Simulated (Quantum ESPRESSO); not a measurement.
# EuMn2P2 (P-3m1) in Quantum ESPRESSO: band structure with PBEsol

Aim: the band structure of EuMn2P2 with PBEsol.

All numbers are computed with Quantum ESPRESSO 7.5; they aren't measurements. Logs are shortened: lines on timing, memory, paths and dates and some standing lists are left out, and cuts for length are marked.

**Measured values to compare with.**

“Magnetic phase crossover in strongly correlated EuMn2P2”, 2022, arxiv:2209.01707 reports, for a bulk crystal of EuMn2P2: band gap 0.2 eV (from transport).

The results are compared with them further down.

## 1. The structure

It takes space group P-3m1 (No. 164, trigonal). The conventional cell has a = 4.143 Å, b = 4.143 Å, c = 7.034 Å, α = 90.00°, β = 90.00°, γ = 120.00°. Eu (site symmetry -3m) is surrounded by 6 P at 3.01 Å. Mn (site symmetry 3m) is surrounded by 4 P at 2.53 to 2.54 Å. Around P (site symmetry 3m) lie 4 Mn at 2.53 to 2.54 Å.

## 2. Band structure, PBEsol, collinear spin, ferromagnetic start

pw.in reads:

```
&CONTROL
  calculation = 'scf'
  prefix = 'pwscf'
  outdir = './tmp'
  pseudo_dir = './pseudo'
  tprnfor = .true.
  tstress = .true.
  disk_io = 'low'
/
&SYSTEM
  ibrav = 0
  celldm(1) = 8
  nat = 5
  ntyp = 3
  ecutwfc = 65
  ecutrho = 780
  nbnd = 42
  input_dft = 'pbesol'
  occupations = 'smearing'
  smearing = 'fd'
  degauss = 0.00367493
  nspin = 2
  starting_magnetization(1) = 0.4118
  starting_magnetization(2) = 0.2667
  starting_magnetization(3) = 0
/
&ELECTRONS
  conv_thr = 1d-09
  electron_maxstep = 120
  mixing_beta = 0.3
/
ATOMIC_SPECIES
Eu   151.9640 Eu.paw.z_17.atompaw.wentzcovitch.v1.2.upf
Mn    54.9380 mn_pbe_v1.5.uspp.F.UPF
P     30.9738 P.pbe-n-rrkjus_psl.1.0.0.UPF
CELL_PARAMETERS alat
  0.9786419167906   0.0000000000000   0.0000000000000
 -0.4893209583953   0.8475287611539   0.0000000000000
  0.0000000000000   0.0000000000000   1.6615416950772
ATOMIC_POSITIONS crystal
Eu     0.0000000000    0.0000000000    0.0000000000
Mn     0.6666666667    0.3333333333    0.3800000000
Mn     0.3333333333    0.6666666667    0.6200000000
P      0.6666666667    0.3333333333    0.7400000000
P      0.3333333333    0.6666666667    0.2600000000
K_POINTS automatic
8 8 4 0 0 0
```

bands.in reads:

```
&CONTROL
  calculation = 'bands'
  prefix = 'pwscf'
  outdir = './tmp'
  pseudo_dir = './pseudo'
  disk_io = 'low'
  verbosity = 'high'
/
&SYSTEM
  ibrav = 0
  celldm(1) = 8
  nat = 5
  ntyp = 3
  ecutwfc = 65
  ecutrho = 780
  nbnd = 42
  input_dft = 'pbesol'
  occupations = 'smearing'
  smearing = 'fd'
  degauss = 0.00367493
  nspin = 2
  starting_magnetization(1) = 0.4118
  starting_magnetization(2) = 0.2667
  starting_magnetization(3) = 0
/
&ELECTRONS
  conv_thr = 1d-08
  electron_maxstep = 120
  mixing_beta = 0.3
  diago_full_acc = .true.
  startingwfc = 'random'
/
ATOMIC_SPECIES
Eu   151.9640 Eu.paw.z_17.atompaw.wentzcovitch.v1.2.upf
Mn    54.9380 mn_pbe_v1.5.uspp.F.UPF
P     30.9738 P.pbe-n-rrkjus_psl.1.0.0.UPF
CELL_PARAMETERS alat
  0.9786419167906   0.0000000000000   0.0000000000000
 -0.4893209583953   0.8475287611539   0.0000000000000
  0.0000000000000   0.0000000000000   1.6615416950772
ATOMIC_POSITIONS crystal
Eu     0.0000000000    0.0000000000    0.0000000000
Mn     0.6666666667    0.3333333333    0.3800000000
Mn     0.3333333333    0.6666666667    0.6200000000
P      0.6666666667    0.3333333333    0.7400000000
P      0.3333333333    0.6666666667    0.2600000000
K_POINTS crystal
60
 0.0000000000  0.0000000000  0.0000000000 1
 0.0625000000  0.0000000000  0.0000000000 1
 0.1250000000  0.0000000000  0.0000000000 1
 0.1875000000  0.0000000000  0.0000000000 1
 0.2500000000  0.0000000000  0.0000000000 1
 0.3125000000  0.0000000000  0.0000000000 1
 0.3750000000  0.0000000000  0.0000000000 1
 0.4375000000  0.0000000000  0.0000000000 1
 0.5000000000  0.0000000000  0.0000000000 1
 0.4583333333  0.0833333333  0.0000000000 1
 0.4166666667  0.1666666667  0.0000000000 1
 0.3750000000  0.2500000000  0.0000000000 1
 0.3333333333  0.3333333333  0.0000000000 1
 0.2962962963  0.2962962963  0.0000000000 1
 0.2592592593  0.2592592593  0.0000000000 1
 0.2222222222  0.2222222222  0.0000000000 1
 0.1851851852  0.1851851852  0.0000000000 1
 0.1481481481  0.1481481481  0.0000000000 1
 0.1111111111  0.1111111111  0.0000000000 1
 0.0740740741  0.0740740741  0.0000000000 1
 0.0370370370  0.0370370370  0.0000000000 1
 0.0000000000  0.0000000000  0.0000000000 1
 0.0000000000  0.0000000000  0.1250000000 1
 0.0000000000  0.0000000000  0.2500000000 1
 0.0000000000  0.0000000000  0.3750000000 1
 0.0000000000  0.0000000000  0.5000000000 1
 0.0625000000  0.0000000000  0.5000000000 1
 0.1250000000  0.0000000000  0.5000000000 1
 0.1875000000  0.0000000000  0.5000000000 1
 0.2500000000  0.0000000000  0.5000000000 1
 0.3125000000  0.0000000000  0.5000000000 1
 0.3750000000  0.0000000000  0.5000000000 1
 0.4375000000  0.0000000000  0.5000000000 1
 0.5000000000  0.0000000000  0.5000000000 1
 0.4666666667  0.0666666667  0.5000000000 1
 0.4333333333  0.1333333333  0.5000000000 1
 0.4000000000  0.2000000000  0.5000000000 1
 0.3666666667  0.2666666667  0.5000000000 1
 0.3333333333  0.3333333333  0.5000000000 1
 0.3030303030  0.3030303030  0.5000000000 1
 0.2727272727  0.2727272727  0.5000000000 1
 0.2424242424  0.2424242424  0.5000000000 1
 0.2121212121  0.2121212121  0.5000000000 1
 0.1818181818  0.1818181818  0.5000000000 1
 0.1515151515  0.1515151515  0.5000000000 1
 0.1212121212  0.1212121212  0.5000000000 1
 0.0909090909  0.0909090909  0.5000000000 1
 0.0606060606  0.0606060606  0.5000000000 1
 0.0303030303  0.0303030303  0.5000000000 1
 0.0000000000  0.0000000000  0.5000000000 1
 0.5000000000  0.0000000000  0.5000000000 1
 0.5000000000  0.0000000000  0.3750000000 1
 0.5000000000  0.0000000000  0.2500000000 1
 0.5000000000  0.0000000000  0.1250000000 1
 0.5000000000  0.0000000000  0.0000000000 1
 0.3333333333  0.3333333333  0.0000000000 1
 0.3333333333  0.3333333333  0.1250000000 1
 0.3333333333  0.3333333333  0.2500000000 1
 0.3333333333  0.3333333333  0.3750000000 1
 0.3333333333  0.3333333333  0.5000000000 1
```

Potentials or basis: SSSP 1.3 efficiency PBE.

Command:

```bash
$ OMP_NUM_THREADS=1 mpirun -n 2 pw.x -nk 2 -in pw.in > pw.out
$ OMP_NUM_THREADS=1 mpirun -n 2 pw.x -nk 2 -in bands.in > bands.out
```

pw.out:

```text
This program is part of the open-source Quantum ESPRESSO suite
     for quantum simulation of materials; please cite
         "P. Giannozzi et al., J. Phys.:Condens. Matter 21 395502 (2009);
         "P. Giannozzi et al., J. Phys.:Condens. Matter 29 465901 (2017);
         "P. Giannozzi et al., J. Chem. Phys. 152 154105 (2020);
     in publications or presentations arising from this work. More details at

     file Eu.paw.z_17.atompaw.wentzcovitch.v1.2.upf: wavefunction(s)  6S 0P 5D 0D 4F 0F renormalized

     IMPORTANT: XC functional enforced from input :
     Exchange-correlation= PBESOL
                           (   1   4  10   8   0   0   0)
     Any further DFT definition will be discarded
     Please, verify this is what you really want

     Message from routine setup:
     using ibrav=0 with symmetry is DISCOURAGED, use correct ibrav instead

     K-points division:     npool     =       2
     Subspace diagonalization in iterative solution of the eigenvalue problem:
     a serial algorithm will be used

     G-vector sticks info
     --------------------
     sticks:   dense  smooth     PW     G-vecs:    dense   smooth      PW
     Sum        3295    1099    313               259781    49863    7633

     Using Slab Decomposition

     bravais-lattice index     =            0
     lattice parameter (alat)  =       8.0000  a.u.
     unit-cell volume          =     705.6014 (a.u.)^3
     number of atoms/cell      =            5
     number of atomic types    =            3
     number of electrons       =        57.00
     number of Kohn-Sham states=           42
     kinetic-energy cutoff     =      65.0000  Ry
     charge density cutoff     =     780.0000  Ry
     scf convergence threshold =      1.0E-09
     mixing beta               =       0.3000
     number of iterations used =            8  plain     mixing
     Exchange-correlation= PBESOL
                           (   1   4  10   8   0   0   0)

     celldm(1)=   8.000000  celldm(2)=   0.000000  celldm(3)=   0.000000
     celldm(4)=   0.000000  celldm(5)=   0.000000  celldm(6)=   0.000000

     crystal axes: (cart. coord. in units of alat)
               a(1) = (   0.978642   0.000000   0.000000 )
               a(2) = (  -0.489321   0.847529   0.000000 )
               a(3) = (   0.000000   0.000000   1.661542 )

     reciprocal axes: (cart. coord. in units 2 pi/alat)
               b(1) = (  1.021824  0.589950 -0.000000 )
               b(2) = (  0.000000  1.179901  0.000000 )
               b(3) = (  0.000000 -0.000000  0.601851 )

     PseudoPot. # 1 for Eu read from file:
     Eu.paw.z_17.atompaw.wentzcovitch.v1.2.upf
     Pseudo is Projector augmented-wave + core cor, Zval = 17.0
     Generated using ATOMPAW code
     Shape of augmentation charge: BESSEL
     Using radial grid of 1109 points,  8 beta functions with:
[... 312 lines left out ...]

   -70.7405 -70.7317 -39.5471 -39.5471 -39.5186 -39.5186 -39.4478 -39.4204
   -31.2088  -9.9847  -9.8241  -9.8241  -1.0151   0.1604   5.1477   6.4091
     6.4091   6.5716   6.5716   6.5774   7.6283   7.6283   8.2419   8.4543
     8.4543   9.4695   9.6447   9.6447   9.7911   9.8188   9.8188   9.8387
     9.9444   9.9444  11.3894  11.4629  11.6002  11.6002  12.1744  12.5815
    12.5815  13.0950
[... 111 lines left out ...]
   -70.7375 -70.7346 -39.5505 -39.5448 -39.5300 -39.5159 -39.4350 -39.4265
   -31.1986 -10.0603  -9.9250  -9.8761   0.0016   0.3277   5.0571   5.5542
     6.4955   6.7166   7.0478   7.1536   7.4588   7.6870   7.8013   8.0165
     8.3893   8.5840   8.6294   8.6677   9.2111   9.7238   9.7462   9.7491
     9.7908   9.8290   9.8343  10.1251  10.5689  11.8427  13.3538  14.0493
    14.5309  14.6672

          k = 0.0000-0.5900-0.3009 (  6232 PWs)   bands (ev):

   -70.7375 -70.7346 -39.5504 -39.5448 -39.5300 -39.5159 -39.4349 -39.4266
   -31.1986 -10.0601  -9.9251  -9.8761  -0.0588   0.4054   4.9256   5.5685
     6.5928   6.8227   6.9600   7.0573   7.4326   7.7358   7.8550   7.9480
     8.4260   8.5421   8.5625   8.6725   9.4050   9.6854   9.7371   9.7412
     9.7906   9.8257   9.8316  10.5784  10.8859  11.4014  13.3048  13.3200
    14.0542  14.7080
[... 174 lines left out ...]
   -70.7375 -70.7346 -39.5511 -39.5436 -39.5309 -39.5157 -39.4350 -39.4265
   -31.1986 -10.0414  -9.9253  -9.8957   0.0669   0.2468   5.2130   5.6906
     6.4077   6.6400   6.9463   7.1391   7.4279   7.7155   7.8048   7.9837
     8.2556   8.4364   8.6779   8.8375   9.2229   9.7191   9.7507   9.7640
     9.7951   9.8279   9.8357  10.0178  10.3397  12.3353  13.2445  13.9776
    14.6794  14.8805

 ------ SPIN DOWN ----------

          k = 0.0000 0.0000 0.0000 (  6221 PWs)   bands (ev):

   -66.9616 -66.9516 -35.8960 -35.8639 -35.7887 -35.7887 -35.7549 -35.7549
   -28.2477  -7.8449  -7.5968  -7.5968  -0.8995   0.2636   5.5598   7.6935
     7.6935   7.8708   7.8708   7.9792  10.0682  10.0682  11.2921  11.4328
    11.4328  12.0121  12.2089  12.3026  12.3026  12.7429  12.7429  12.8427
    13.4569  13.4569  14.2835  14.3519  14.3519  14.4458  14.5064  14.6532
    14.6532  14.9092
[... 111 lines left out ...]
   -66.9582 -66.9549 -35.8889 -35.8793 -35.7928 -35.7781 -35.7606 -35.7518
   -28.2340  -7.9203  -7.7477  -7.6648   0.0345   0.3864   5.5827   6.1220
     7.5291   7.6272   7.6395   8.0121   9.6670  10.1275  10.2719  10.7603
    11.2911  11.3308  11.5118  11.6417  11.7885  12.6045  13.5195  13.9407
    14.1979  14.3152  14.3351  14.3368  14.4794  14.5294  14.7885  15.3449
    15.6269  15.8850

          k = 0.0000-0.5900-0.3009 (  6232 PWs)   bands (ev):

   -66.9582 -66.9549 -35.8889 -35.8793 -35.7928 -35.7781 -35.7606 -35.7518
   -28.2340  -7.9199  -7.7480  -7.6648  -0.0293   0.4648   5.5080   6.0701
     7.4453   7.6660   7.8562   7.9698  10.0476  10.0727  10.0906  10.6544
    11.2579  11.2980  11.6612  11.6976  11.8780  12.7532  13.1516  13.9261
    14.2006  14.3092  14.3693  14.3837  14.4321  14.5019  14.5842  15.0906
    15.0991  16.0002
[... 174 lines left out ...]
   -66.9582 -66.9549 -35.8890 -35.8793 -35.7936 -35.7766 -35.7617 -35.7515
   -28.2340  -7.8944  -7.7484  -7.6922   0.1112   0.2966   5.7756   6.2778
     7.2622   7.4797   7.6223   7.8577   9.7601  10.0980  10.3058  10.7682
    11.3259  11.4042  11.5038  11.6742  11.8283  12.6071  13.6815  13.8175
    14.1599  14.2930  14.3010  14.3788  14.4724  14.5899  14.7277  15.2056
    15.7576  16.0010

     the Fermi energy is    10.1441 ev

!    total energy              =   -1085.18183033 Ry
     estimated scf accuracy    <          5.9E-10 Ry
     smearing contrib. (-TS)   =      -0.00522743 Ry
     internal energy E=F+TS    =   -1085.17660290 Ry

     The total energy is F=E-TS. E is the sum of the following terms:
     one-electron contribution =    -369.45279276 Ry
     hartree contribution      =     210.77046805 Ry
     xc contribution           =     -82.21345451 Ry
     ewald contribution        =    -394.57904201 Ry
     one-center paw contrib.   =    -449.70178167 Ry

     total magnetization       =    13.86 Bohr mag/cell
     absolute magnetization    =    14.35 Bohr mag/cell

     convergence has been achieved in  19 iterations

     Forces acting on atoms (cartesian axes, Ry/au):

     atom    1 type  1   force =     0.00000000    0.00000000    0.00000000
     atom    2 type  2   force =     0.00000000    0.00000000    0.00625476
     atom    3 type  2   force =     0.00000000    0.00000000   -0.00625476
     atom    4 type  3   force =     0.00000000    0.00000000   -0.03590270
     atom    5 type  3   force =     0.00000000   -0.00000000    0.03590270

     Total force =     0.051539     Total SCF correction =     0.000002

     Computing stress (Cartesian axis) and pressure

          total   stress  (Ry/bohr**3)                   (kbar)     P=     -119.95
  -0.00079950  -0.00000000   0.00000000         -117.61       -0.00        0.00
  -0.00000000  -0.00079950   0.00000000           -0.00     -117.61        0.00
  -0.00000000  -0.00000000  -0.00084717           -0.00       -0.00     -124.62

=------------------------------------------------------------------------------=
   JOB DONE.
=------------------------------------------------------------------------------=
```

It took 18 min on 2 MPI ranks of Arm Neoverse V2, shared host; peak memory 3 GiB.

Results:

| Property | Result |
| --- | --- |
| Free energy | -14764.6510 eV |
| Pressure | -12.0 GPa |
| Largest force | 0.923 eV/Å |
| Band gap on the k mesh | none (metal or under the smearing width) |
| Net moment | 13.86 μB per cell |
| Absolute moment | 14.35 μB per cell |
| Site moments | Eu +6.60; Mn +3.32; P -0.10 μB |
| Valence electrons inside the program's atomic spheres | Eu 14.65; Mn 13.18; P 3.23 |

Forces in eV/Å, atoms in the order of the input:
```
Eu   0.000  0.000  0.000
Mn   0.000  0.000  0.161
Mn   0.000  0.000 -0.161
P    0.000  0.000 -0.923
P    0.000  0.000  0.923
```

Levels at the corners of the path, in eV from the Fermi level:
Spin up:
```csv
point,band 32,band 33,band 34,band 35,band 36,band 37,band 38,band 39
Γ,-0.31,-0.20,-0.20,1.25,1.32,1.46,1.46,2.03
M,-0.35,-0.35,-0.32,-0.18,-0.18,-0.01,1.86,3.78
K,-0.38,-0.37,-0.32,-0.28,-0.28,0.23,3.22,3.59
Γ,-0.31,-0.20,-0.20,1.25,1.32,1.46,1.46,2.03
A,-0.31,-0.27,-0.11,-0.11,0.93,0.93,2.11,2.56
L,-0.40,-0.35,-0.32,-0.31,0.43,0.74,1.26,3.16
H,-0.39,-0.36,-0.31,-0.21,-0.21,-0.17,2.70,2.70
A,-0.31,-0.27,-0.11,-0.11,0.93,0.93,2.11,2.56
L,-0.40,-0.35,-0.32,-0.31,0.43,0.74,1.26,3.16
M,-0.35,-0.35,-0.32,-0.18,-0.18,-0.01,1.86,3.78
K,-0.38,-0.37,-0.32,-0.28,-0.28,0.23,3.22,3.59
H,-0.39,-0.36,-0.31,-0.21,-0.21,-0.17,2.70,2.70
```
Spin down:
```
point  band 17  band 18  band 19  band 20  band 21  band 22  band 23  band 24  band 25  band 26
    Γ    -2.45    -2.27    -2.27    -2.16    -0.08    -0.08     1.15     1.29     1.29     1.87
    M    -2.90    -2.55    -2.47    -2.10    -0.64     0.02     0.15     0.84     0.89     1.21
    K    -3.75    -2.67    -2.42    -2.42    -0.43     0.10     0.53     0.53     1.07     1.07
    Γ    -2.45    -2.27    -2.27    -2.16    -0.08    -0.08     1.15     1.29     1.29     1.87
    A    -2.62    -2.62    -2.08    -2.08     0.17     0.17     0.95     0.95     1.24     1.36
    L    -2.70    -2.48    -2.29    -2.17    -0.10    -0.07    -0.05     0.51     1.11     1.15
    H    -3.46    -3.05    -2.46    -2.46    -0.30     0.17     0.22     0.22     0.97     1.42
    A    -2.62    -2.62    -2.08    -2.08     0.17     0.17     0.95     0.95     1.24     1.36
    L    -2.70    -2.48    -2.29    -2.17    -0.10    -0.07    -0.05     0.51     1.11     1.15
    M    -2.90    -2.55    -2.47    -2.10    -0.64     0.02     0.15     0.84     0.89     1.21
    K    -3.75    -2.67    -2.42    -2.42    -0.43     0.10     0.53     0.53     1.07     1.07
    H    -3.46    -3.05    -2.46    -2.46    -0.30     0.17     0.22     0.22     0.97     1.42
```

Caveat: the potentials were made for another functional, which shifts forces and pressure; some levels on the path didn't converge; spin-orbit coupling is left out, which moves the levels of the heavy elements; without U or exact exchange the f levels are misplaced, which can close gaps and shift moments and volumes; only a ferromagnetic start was run, and an antiferromagnetic order may lie lower in energy. The state reached can hang on the start; a lower one may exist.

## 3. The reference run

An earlier run on the cell as given: functional PBEsol; potentials or basis SSSP 1.3 efficiency PBE; cutoff 884 eV; density cutoff 10612 eV; k mesh 8 × 8 × 4; occupations fermi-dirac, width 0.05 eV; collinear spin, ferromagnetic start; starting moments [7.0, 4.0, 4.0, 0.0, 0.0] μB.

* Pressure: -12.0 GPa
* Largest force: 0.923 eV/Å
* Band gap on the k mesh: none (metal or under the smearing width)
* Net moment: 13.86 μB per cell
* Absolute moment: 14.35 μB per cell
* Site moments: Eu +6.60; Mn +3.32; P -0.10 μB
* Valence electrons inside the program's atomic spheres: Eu 14.65; Mn 13.18; P 3.23

## 4. Comparison with measurements

Step 2. A measured gap of EuMn2P2 is 0.2 eV (from transport; “Magnetic phase crossover in strongly correlated EuMn2P2”, 2022, arxiv:2209.01707); the calculated 0.00 eV misses it by -0.20 eV. Spin-orbit coupling on Eu is left out. The value is that of PBEsol on a finite k mesh, which can miss the band edges, without temperature or zero-point motion. Semilocal functionals fall short of measured gaps as a rule. The run's magnetic order (collinear spin, ferromagnetic start) needn't be the measured crystal's.
